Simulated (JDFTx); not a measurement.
**NbC (Niobocarbide) under changes of volume**

One of the cells (11.158 Å³/atom); the others are scaled copies at fixed shape and fractional positions:

```
CELL_PARAMETERS angstrom
0.00000 2.23455 2.23455
2.23455 0.00000 2.23455
2.23455 2.23455 0.00000
ATOMIC_POSITIONS crystal
Nb 0.00000 0.00000 0.00000
C 0.50000 0.50000 0.50000
```

```yaml
Program: JDFTx 1.7.0 (patched build)
Functional: PBE
Potentials_or_basis: PseudoDojo-SR-PBE-0.5-standard with smoothed tails
Cutoff: 1116 eV
Density_cutoff: 8925 eV
k_mesh: 10 × 10 × 10
Occupations: fermi-dirac, width 0.05 eV
Spin: no spin polarisation
```

```tsv
volume (Å³/atom)	energy over the lowest point (meV/atom)	pressure (GPa)
10.488	58.81	25.5
10.711	28.94	17.3
10.934	?	?
11.158	0.55	3.3
11.381	0.00	-2.6
11.604	7.38	-8.0
11.827	21.89	-12.9
```

Task: What does the run at 10.934 Å³/atom give?

Result: Energy over the lowest point 9.87 meV/atom; pressure 10.0 GPa.

Worked out: A Birch-Murnaghan fit of order 3 (a polynomial in V^(-2/3)) to the other rows has its minimum at 11.28 Å³/atom with B0 = V·E''(V) = 300 GPa and B' = 4.2. It gives 9.89 meV/atom at 10.934 Å³/atom, against the run's 9.87, and -dE/dV = 10.1 GPa, against 10.0.

Energies are extrapolated to zero smearing.

Time and hardware: 7 timed runs behind this (PBE equation of state; inputs of 2 atoms) took 43 to 48 s of wall time each (median 46 s), on one thread of AMD EPYC 7R43 (Zen 3). Launch command: `jdftx -c 1 -i NbC.in -o NbC.out`. The hosts were shared with other jobs, which can slow a run.
